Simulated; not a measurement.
Input and command of a plane-wave DFT calculation:

```yaml
crystal:
  lattice:
    - [-2.076515, 2.076515, 8.279845]
    - [2.076515, -2.076515, 8.279845]
    - [2.076515, 2.076515, -8.279845]
  atoms:
    - { symbol: Na, position: [0.3188, 0.3188, 0.0] }
    - { symbol: Na, position: [0.6812, 0.6812, 0.0] }
    - { symbol: Ti, position: [0.5, 0.0, 0.5] }
    - { symbol: Ti, position: [0.0, 0.5, 0.5] }
    - { symbol: Sb, position: [0.12149, 0.12149, 0.0] }
    - { symbol: Sb, position: [0.87851, 0.87851, 0.0] }
    - { symbol: O, position: [0.5, 0.5, 0.0] }
basis:
  ecutwfc: 420
kpoints:
  mp_grid: { grid: [12, 12, 12] }
hamiltonian:
  xc: pbesol
scf:
  occupations: { method: gaussian, width: 0.1 }
output:
  forces: true
  stress: true
  eigenvalues: true
  populations: true
  write_density: true
  write_potential: true
  elf: true
  volumetric_format: npy
```

```bash
dft run input.yaml --threads 1 --pin off --max-ram 2560MiB --backend cpu --events-out ev --progress --plain --runs-dir out
```

Processor: Arm Neoverse V2, 1 thread, on a host shared with other jobs.

Estimate time, memory and problem size.

About 99 s on 1 thread of Arm Neoverse V2 (shared host), peak memory 0.98 GiB. It solves 47 bands at 163 k points (the mesh reduced by the symmetry that the task leaves, which can be less than the crystal's) with about 2791 plane waves, in 7 SCF iterations.
